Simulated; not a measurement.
# CrB2 (P6/mmm): a series of runs

One crystal, CrB2, is run at these levels: BLYP, r2SCAN; tasks: band structure.

All numbers are computed with an electronic-structure code; they aren't measurements. Logs are shortened: lines on timing, memory, paths and dates and some standing lists are left out, and cuts for length are marked.

### Step 1. Starting point

Symmetry: P6/mmm, No. 191, hexagonal system. The conventional cell has a = 2.970 Å, b = 2.970 Å, c = 3.070 Å, α = 90.00°, β = 90.00°, γ = 120.00°. Cr (site symmetry 6/mmm) has 12 B at 2.30 Å as nearest neighbours. B (site symmetry -6m2) has 3 B at 1.71 Å as nearest neighbours.

### Step 2. Band structure, BLYP, collinear spin, ferromagnetic start

Contents of input.yaml:

```yaml
crystal:
  lattice:
    - [2.97, 0.0, 0.0]
    - [-1.485, 2.5720954492, 0.0]
    - [0.0, 0.0, 3.07]
  atoms:
    - { symbol: Cr, position: [0.0, 0.0, 0.0], spin: 3.0 }
    - { symbol: B, position: [0.6666666667, 0.3333333333, 0.5] }
    - { symbol: B, position: [0.3333333333, 0.6666666667, 0.5] }
hamiltonian:
  xc: blyp
  pseudopotentials: { kind: paw }
magnetization:
  spin_polarized: true
kpoints:
  mp_grid: { grid: [10, 10, 9] }
  band_path:
    path:
      - [[0.0, 0.0, 0.0], [0.5, 0.0, 0.0], [0.3333333333, 0.3333333333, 0.0], [0.0, 0.0, 0.0], [0.0, 0.0, 0.5], [0.5, 0.0, 0.5], [0.3333333333, 0.3333333333, 0.5], [0.0, 0.0, 0.5]]
      - [[0.5, 0.0, 0.5], [0.5, 0.0, 0.0]]
      - [[0.3333333333, 0.3333333333, 0.0], [0.3333333333, 0.3333333333, 0.5]]
    npoints: 14
scf:
  occupations: { method: fermi_dirac, width: 0.05 }
  n_extra_bands: 7
output:
  forces: true
  stress: true
  eigenvalues: true
  fatbands: true
  write_density: true
  write_potential: true
  elf: true
  volumetric_format: npy
```

Potentials or basis: built-in PAW.

Run with:

```
$ dft run input.yaml --threads 2 --pin off --max-ram 5632MiB --backend cpu --events-out ev --progress --plain --runs-dir out
```

Output:

```text
Warning: RAYON_NUM_THREADS=2 ignored (pool sized by the plan → 2); use --threads N
scf.n_extra_bands = 7 over 10 filled bands (N_el = 20.0): the run solves 17 bands
Engine: dft, x86_64-unknown-linux-gnu
Pseudopotentials: kind: paw
Pseudopotential: Cr, paw, valence charge 14, recommended cutoff 420 eV (normal), Cr.paw
Pseudopotential: B, paw, valence charge 3, recommended cutoff 420 eV (normal), B.paw
Functional definition: BLYP
  parameter beta = 0.0042
  parameter a = 0.04918
  parameter b = 0.132
  parameter c = 0.2533
  parameter d = 0.349
  exchange = b88_x(beta = beta)
  correlation = lyp_c(a = a, b = b, c = c, d = d)
Crystal: 3 atoms, lattice volume = 23.452 Å³
Basis set: ecut = 420 eV, 443 PW (Γ), exchange–correlation on 40×40×48 points (8 copies of the dense FFT grid, shifted against one another)
Bands: 17, of which v1, the nominal top of the filled ones, is band 10 counted from 1 (9 counted from 0)
Symmetry: 24 space group operations
Space group: P6/mmm (ITA 191), of the structure as read, at distance tolerance 2.9e-5 Å
Magnetic group: BNS 191.233 (UNI 1463), of the structure as read, at distance tolerance 2.9e-5 Å
k-points: 70 of 900
Non-local potential: Cr, projectors of the file, l = 0: 3, l = 1: 2, l = 2: 3, l = 3: 1
Non-local potential: B, projectors of the file, l = 0: 2, l = 1: 2, l = 2: 1
PAW form: soft (Blöchl's): semilocal exchange-correlation on the pseudo side does not see the compensation charge
PAW frozen core: Cr, regenerated for the run's functional, and the local potential with it (the file was generated under x = pbe(κ = 0.804, μ = 0.2195149727645171), c = pbe(β = 0.06672455060314922))
PAW frozen core: B, regenerated for the run's functional, and the local potential with it (the file was generated under x = pbe(κ = 0.804, μ = 0.2195149727645171), c = pbe(β = 0.06672455060314922))
PAW one-centre angular grid: Cr, 590 points (default); XC on 64 Gauss nodes
PAW one-centre angular grid: B, 110 points (default); XC on 64 Gauss nodes
Initial density: superposition of atomic densities (chi_scale 0.1, normalization cell)
Starting moments: Σ|m| = 3 μB on 1 of 3 sites
Initial wavefunctions: pseudopotential atomic-orbital guess
Functional: x = b88, c = lyp
SCF iter   1: F=—  HF=-3703.793091 eV  |F-HF|=—  |Δ(HF+E_count)|=         —  Δρ=2.64e-1 (↑2.64e-1 ↓7.13e-2)  dr2=2.12e1  dr2_m=4.45e0  M=0.392 μB ∫|m|=0.404 μB  β_m=0.30  ethr=3.10e-3  ⟨swp⟩=4.2  Hψ=10012  notcnv=0
Mixer restart at iter 1: flushing history
preconditioner: auto → none  [metal: Δε(μ)=0.030 eV  Ē_g=11.597 eV  σ=0.050 eV  W_gap=0.15  n_scr=8 (ndim 8)  ℏωp=26.6 eV  f_vac=0.000  D(μ)=1.98/eV (n_scr^D=20)  sad-step TF]
SCF iter   2: F=—  HF=-3699.557753 eV  |F-HF|=—  |Δ(HF+E_count)|=    4.24e0  Δρ=1.26e-1 (↑1.26e-1 ↓4.96e-2)  dr2=5.91e0  dr2_m=1.15e0  M=0.802 μB ∫|m|=0.816 μB  β_m=0.44  ethr=3.10e-3  ⟨swp⟩=3.0  Hψ=6114  notcnv=0  defer=134
SCF iter   3: F=—  HF=-3697.468309 eV  |F-HF|=—  |Δ(HF+E_count)|=    2.09e0  Δρ=3.85e-2 (↑3.85e-2 ↓1.24e-2)  dr2=1.76e-1  dr2_m=8.14e-2  M=1.390 μB ∫|m|=1.472 μB  β_m=0.53  ethr=3.10e-3  ⟨swp⟩=3.1  Hψ=5365  notcnv=0  defer=131
SCF iter   4: F=—  HF=-3697.766964 eV  |F-HF|=—  |Δ(HF+E_count)|=   2.99e-1  Δρ=1.49e-2 (↑1.49e-2 ↓8.88e-3)  dr2=9.79e-2  dr2_m=6.07e-3  M=1.352 μB ∫|m|=1.453 μB  β_m=0.52  ethr=8.82e-4  ⟨swp⟩=2.0  Hψ=5542  notcnv=0  defer=167
SCF iter   5: F=—  HF=-3697.851158 eV  |F-HF|=—  |Δ(HF+E_count)|=   8.42e-2  Δρ=5.91e-3 (↑4.67e-3 ↓5.91e-3)  dr2=5.22e-3  dr2_m=4.58e-3  M=1.310 μB ∫|m|=1.402 μB  β_m=0.76  ethr=4.90e-4  ⟨swp⟩=2.9  Hψ=4337  notcnv=0  defer=170
SCF iter   6: F=—  HF=-3697.877124 eV  |F-HF|=—  |Δ(HF+E_count)|=   2.60e-2  Δρ=2.84e-3 (↑2.84e-3 ↓1.88e-3)  dr2=5.51e-3  dr2_m=8.00e-5  M=1.295 μB ∫|m|=1.385 μB  β_m=0.65  ethr=2.61e-5  ⟨swp⟩=2.4  Hψ=5308  notcnv=0  defer=174
SCF iter   7: F=—  HF=-3697.876671 eV  |F-HF|=—  |Δ(HF+E_count)|=   4.53e-4  Δρ=6.48e-4 (↑3.35e-4 ↓6.48e-4)  dr2=5.67e-5  dr2_m=4.19e-5  M=1.284 μB ∫|m|=1.369 μB  β_m=0.82  ethr=2.61e-5  ⟨swp⟩=2.3  Hψ=3534  notcnv=0  defer=175
SCF iter   8: F=—  HF=-3697.876678 eV  |F-HF|=—  |Δ(HF+E_count)|=   6.91e-6  Δρ=3.74e-4 (↑2.14e-4 ↓3.74e-4)  dr2=8.68e-6  dr2_m=1.77e-5  M=1.279 μB ∫|m|=1.364 μB  β_m=0.91  ethr=2.84e-7  ⟨swp⟩=1.7  Hψ=2825  notcnv=0  defer=174
SCF iter   9: F=—  HF=-3697.876679 eV  |F-HF|=—  |Δ(HF+E_count)|=   8.90e-7  Δρ=6.05e-5 (↑6.05e-5 ↓2.15e-5)  dr2=6.54e-7  dr2_m=3.34e-7  M=1.277 μB ∫|m|=1.360 μB  β_m=0.96  ethr=4.34e-8  ⟨swp⟩=2.1  Hψ=3455  notcnv=0  defer=174
SCF iter  10: F=—  HF=-3697.876679 eV  |F-HF|=—  |Δ(HF+E_count)|=   1.70e-8  Δρ=2.24e-5 (↑9.51e-6 ↓2.24e-5)  dr2=2.49e-7  dr2_m=1.64e-8  M=1.277 μB ∫|m|=1.360 μB  β_m=0.96  ethr=3.27e-9  ⟨swp⟩=2.1  Hψ=3465  notcnv=0  defer=174
SCF iter  11: F=—  HF=-3697.876679 eV  |F-HF|=—  |Δ(HF+E_count)|=   1.70e-8  Δρ=5.85e-6 (↑1.52e-6 ↓5.85e-6)  dr2=1.15e-8  dr2_m=1.47e-9  M=1.277 μB ∫|m|=1.360 μB  β_m=0.90  ethr=1.25e-9  ⟨swp⟩=1.5  Hψ=2577  notcnv=0  defer=174
SCF iter  12: F=-3697.876679 eV  HF=-3697.876679 eV  |F-HF|=1.22e-9  |Δ(HF+E_count)|=   1.26e-9  Δρ=1.60e-6 (↑1.60e-6 ↓7.29e-7)  dr2=1.34e-9  dr2_m=6.20e-11  M=1.277 μB ∫|m|=1.360 μB  ethr=5.73e-11  ⟨swp⟩=8.4  Hψ=13007  notcnv=0
SCF 1 converged in 12 iterations: F = -3697.876679 eV  dr2 = 1.34e-9
NSCF: frozen V_eff on 129 k-points
SCF converged after 12 iterations
Magnetization: 1.2768 μB (10.6384 up, 9.3616 down)
Absolute magnetization: 1.3600 μB (∫|ρ↑−ρ↓|, with the PAW one-centre terms)
Spin contamination: 0.0173 ħ² per cell (⟨S²⟩ above its minimum at these occupations)
Per-site moments (μB) at R_I (Å): [(1.2096333922580813, 0.9493349419585858), (-0.011321215643888128, 0.7073262485354702), (-0.011321215643888126, 0.7073262485354702)]
Free energy (F): -3697.876679 eV
Harris-Foulkes:  -3697.876679 eV  (|F-HF|=1.22e-9)
Internal energy: -3697.860184 eV  (E = F + TS)
E sigma→0 (E₀):  -3697.868431 eV
Entropy (-TS):   -0.016495 eV (-5.498 meV/atom)
Fermi energy:    16.854547 eV
--- Per-component energies (eV) ---
  E_band       = -129.190120
  E_kinetic    = 447.172936
  E_local      = -1470.232346  (includes V_loc(G=0)·N_el)
  E_nonlocal   = 104.004828
  E_hartree    = 643.993146
  E_xc         = -201.603465
  E_vxc        = -251.138707  (∫ρ·V_xc dr)
  E_paw        = -1365.858276  (= ΣΔE_a)
  E_vpaw       = -246.985255  (= ΣTr[D̂ρ^β])
  E_aug_tail   = 0.000403  (compensation charges beyond the density's cutoff)
  E_ewald      = -1855.353730
  E_core_change = 0.016319  (= ΣΔE_core)
  E_smearing   = -0.016495  (= −TS)
  E_closure    = 0.000000  (closes the sum)
  Σ components = -3697.876679   (vs F -3697.876679, Δ=0.00e0)
--- Forces (eV/Å), atoms counted from 1 ---
  atom   1  Cr    -0.00000000     0.00000000     0.00000000
  atom   2  B     -0.00000000     0.00000000     0.00000000
  atom   3  B      0.00000000    -0.00000000    -0.00000000
  max |Σ_I F_I| component: 5.55e-17 eV/Å
--- Stress (GPa, compression-positive) ---
        2.815121       0.000000      -0.000000
        0.000000       2.815121      -0.000000
       -0.000000      -0.000000       6.027456
  P = ⅓ Tr σ = 3.8859 GPa (38.859 kbar)
--- Band table (eV; the first three rows and the last of 140) ---
  k-point 0 ↑: bands = ["-55.6287", "-27.1268", "-26.9719", "-26.9719", "2.3353", "13.0497", "13.0497", "13.2854", "14.1844", "16.4658", "16.4658", "18.8428", "18.8428", "22.2889", "22.2889", "24.2537", "24.9418"]
  k-point 1 ↑: bands = ["-55.6279", "-27.1379", "-26.9710", "-26.9710", "2.5024", "12.3584", "13.1825", "13.1825", "14.7347", "16.2251", "16.2251", "18.6114", "18.6114", "22.7439", "22.7439", "24.1525", "25.6853"]
  k-point 2 ↑: bands = ["-55.6259", "-27.1657", "-26.9686", "-26.9686", "2.9796", "10.8579", "13.5727", "13.5727", "15.3477", "15.7155", "15.7155", "17.9760", "17.9760", "23.8546", "23.8546", "23.9233", "27.1007"]
  k-point 69 ↓: bands = ["-54.2254", "-25.8295", "-25.7965", "-25.7197", "7.3042", "8.3179", "10.3534", "12.6773", "13.1024", "18.4138", "19.0633", "19.4049", "19.8584", "20.4795", "23.1479", "27.8195", "28.0045"]
```

bands.tsv:

```text
# k_distance	band_0_up	band_1_up	band_2_up	band_3_up	band_4_up	band_5_up	band_6_up	band_7_up	band_8_up	band_9_up	band_10_up	band_11_up	band_12_up	band_13_up	band_14_up	band_15_up	band_16_up	band_0_dn	band_1_dn	band_2_dn	band_3_dn	band_4_dn	band_5_dn	band_6_dn	band_7_dn	band_8_dn	band_9_dn	band_10_dn	band_11_dn	band_12_dn	band_13_dn	band_14_dn	band_15_dn	band_16_dn
[... 149 lines left out ...]
9.743889	-72.454739	-44.040162	-43.931148	-43.931148	-9.108614	-9.108614	-6.589325	-4.271041	-4.271041	-0.356880	1.969109	1.969109	2.012017	2.012017	5.574164	11.741414	11.741414	-71.079384	-42.669082	-42.669082	-42.576405	-9.037299	-9.037299	-6.540076	-3.958170	-3.958170	1.570919	2.761971	2.761971	2.910753	2.910753	5.946348	11.699772	11.699772
```

fatbands.tsv:

```text
# ik	k_distance	band	e_minus_ef_up	e_minus_ef_dn	cr0_l0_3S_up	cr0_l0_3S_dn	cr0_l0_4S_up	cr0_l0_4S_dn	cr0_l1_3P_up	cr0_l1_3P_dn	cr0_l2_3D_up	cr0_l2_3D_dn	b1_l0_2S_up	b1_l0_2S_dn	b1_l1_2P_up	b1_l1_2P_dn	b2_l0_2S_up	b2_l0_2S_dn	b2_l1_2P_up	b2_l1_2P_dn
[... 1131 lines left out ...]
65	5.145479	10	-0.402933	1.450190	0.000013	0.000000	0.009316	0.006763	0.000126	0.000039	0.937236	0.950839	0.000000	0.000000	0.026310	0.020769	0.000000	0.000000	0.026310	0.020769
65	5.145479	11	1.505718	2.115898	0.000000	0.000000	0.000000	0.000000	0.000090	0.000213	0.587685	0.591904	0.097206	0.094004	0.102278	0.101496	0.097206	0.094004	0.102278	0.101496
65	5.145479	12	2.059218	2.636634	0.000000	0.000000	0.000000	0.000000	0.000000	0.000000	0.585943	0.632438	0.000000	0.0
```

It took 3.4 s on 2 threads of Intel Xeon Platinum 8488C (Sapphire Rapids), shared host; peak memory 0.4 GiB.

Results:

```
Free energy            : -3697.8767 eV
Pressure               : 3.9 GPa
Band gap on the k mesh : none (metal or under the smearing width)
Net moment             : 1.28 μB per cell
Absolute moment        : 1.36 μB per cell
Site moments           : Cr +1.21; B -0.01 μB
```

Levels at the corners of the path, in eV from the Fermi level:
Spin up:
| point | band 9 | band 10 | band 11 | band 12 | band 13 | band 14 |
| --- | --- | --- | --- | --- | --- | --- |
| Γ | -2.67 | -0.39 | -0.39 | 1.99 | 1.99 | 5.43 |
| M | -3.64 | -0.75 | -0.06 | 0.37 | 3.46 | 5.66 |
| K | -2.84 | -0.63 | -0.63 | -0.60 | 5.57 | 5.57 |
| Γ | -2.67 | -0.39 | -0.39 | 1.99 | 1.99 | 5.43 |
| A | -1.65 | -1.65 | -0.98 | -0.98 | -0.69 | 6.69 |
| L | -4.20 | -0.31 | 0.07 | 2.21 | 2.52 | 3.34 |
| H | -4.27 | -0.36 | 1.97 | 1.97 | 2.01 | 2.01 |
| A | -1.65 | -1.65 | -0.98 | -0.98 | -0.69 | 6.69 |
| L | -4.20 | -0.31 | 0.07 | 2.21 | 2.52 | 3.34 |
| M | -3.64 | -0.75 | -0.06 | 0.37 | 3.46 | 5.66 |
| K | -2.84 | -0.63 | -0.63 | -0.60 | 5.57 | 5.57 |
| H | -4.27 | -0.36 | 1.97 | 1.97 | 2.01 | 2.01 |
Spin down:
```csv
point,band 7,band 8,band 9,band 10,band 11,band 12
Γ,-3.38,-2.66,-2.31,0.45,0.45,2.69
M,-4.00,-3.60,-2.67,0.05,1.15,1.88
K,-8.09,-2.37,-2.37,0.36,0.36,1.01
Γ,-3.38,-2.66,-2.31,0.45,0.45,2.69
A,-1.27,-1.27,-1.01,-1.01,-0.60,-0.60
L,-5.33,-4.41,-4.16,1.30,1.60,2.97
H,-6.54,-3.96,-3.96,1.57,2.76,2.76
A,-1.27,-1.27,-1.01,-1.01,-0.60,-0.60
L,-5.33,-4.41,-4.16,1.30,1.60,2.97
M,-4.00,-3.60,-2.67,0.05,1.15,1.88
K,-8.09,-2.37,-2.37,0.36,0.36,1.01
H,-6.54,-3.96,-3.96,1.57,2.76,2.76
```

Caveat: the pressure holds a Pulay correction of +0.3 GPa for the finite cutoff; a cell with one magnetic atom can't hold antiferromagnetic order, which such compounds often take; the PAW data sets come from PBE, with cores solved anew for the run's functional, which leaves a small shift of forces and pressure.

### Step 3. Band structure, r2SCAN, collinear spin, ferromagnetic start

Edit input.yaml of step 2 so:

```diff
@@ -10,3 +10,3 @@
 hamiltonian:
-  xc: blyp
+  xc: r2scan
   pseudopotentials: { kind: paw }
@@ -30,5 +30 @@
   fatbands: true
-  write_density: true
-  write_potential: true
-  elf: true
-  volumetric_format: npy
```

Potentials or basis: built-in PAW.

Run with:

```
$ dft run input.yaml --threads 2 --pin off --max-ram 5632MiB --backend cpu --events-out ev --progress --plain --runs-dir out
```

It took 6.2 s on 2 threads of Intel Xeon Platinum 8488C (Sapphire Rapids), shared host; peak memory 0.47 GiB.

The run converged. Its results:

| Item | Value |
| --- | --- |
| Free energy | -3696.8489 eV |
| Pressure | 1.4 GPa |
| Band gap on the k mesh | none (metal or under the smearing width) |
| Net moment | 2.02 μB per cell |
| Absolute moment | 2.33 μB per cell |
| Site moments | Cr +2.00; B -0.04 μB |

Stress tensor (GPa, compression positive):
```
 2.35  0.00  0.00
 0.00  2.35  0.00
 0.00  0.00 -0.61
```

Levels at the corners of the path, in eV from the Fermi level:
Spin up:
```tsv
point	band 8	band 9	band 10	band 11	band 12	band 13	band 14	band 15
Γ	-3.99	-2.64	-0.42	-0.42	2.22	2.22	5.69	5.69
M	-4.09	-3.99	-0.80	-0.36	0.00	3.94	6.19	7.59
K	-2.92	-2.92	-1.08	-0.88	-0.88	6.16	6.16	9.91
Γ	-3.99	-2.64	-0.42	-0.42	2.22	2.22	5.69	5.69
A	-2.03	-1.99	-1.99	-1.26	-0.61	-0.61	7.49	9.96
L	-5.22	-4.39	-0.92	-0.23	2.36	2.81	3.33	5.83
H	-4.54	-4.54	-0.98	1.87	1.87	2.16	2.16	5.67
A	-2.03	-1.99	-1.99	-1.26	-0.61	-0.61	7.49	9.96
L	-5.22	-4.39	-0.92	-0.23	2.36	2.81	3.33	5.83
M	-4.09	-3.99	-0.80	-0.36	0.00	3.94	6.19	7.59
K	-2.92	-2.92	-1.08	-0.88	-0.88	6.16	6.16	9.91
H	-4.54	-4.54	-0.98	1.87	1.87	2.16	2.16	5.67
```
Spin down:
```
point  band 6  band 7  band 8  band 9  band 10  band 11  band 12  band 13
    Γ   -2.95   -2.95   -2.75   -1.64     1.51     1.51     3.95     3.95
    M  -10.67   -4.03   -3.30   -2.06     1.04     2.63     3.34     3.79
    K   -9.73   -8.39   -1.90   -1.90     1.53     1.53     2.28     6.87
    Γ   -2.95   -2.95   -2.75   -1.64     1.51     1.51     3.95     3.95
    A   -9.11   -0.74   -0.74   -0.58    -0.58     0.62     0.62     2.43
    L   -8.75   -5.26   -4.51   -4.22     2.82     3.04     4.11     4.26
    H   -9.45   -6.84   -3.99   -3.99     3.03     3.86     3.86     4.23
    A   -9.11   -0.74   -0.74   -0.58    -0.58     0.62     0.62     2.43
    L   -8.75   -5.26   -4.51   -4.22     2.82     3.04     4.11     4.26
    M  -10.67   -4.03   -3.30   -2.06     1.04     2.63     3.34     3.79
    K   -9.73   -8.39   -1.90   -1.90     1.53     1.53     2.28     6.87
    H   -9.45   -6.84   -3.99   -3.99     3.03     3.86     3.86     4.23
```

Caveat: the magnetic or orbital state may not be the lowest; a cell with one magnetic atom can't hold antiferromagnetic order, which such compounds often take; the PAW data sets come from PBE, with cores solved anew for the run's functional, which leaves a small shift of forces and pressure.
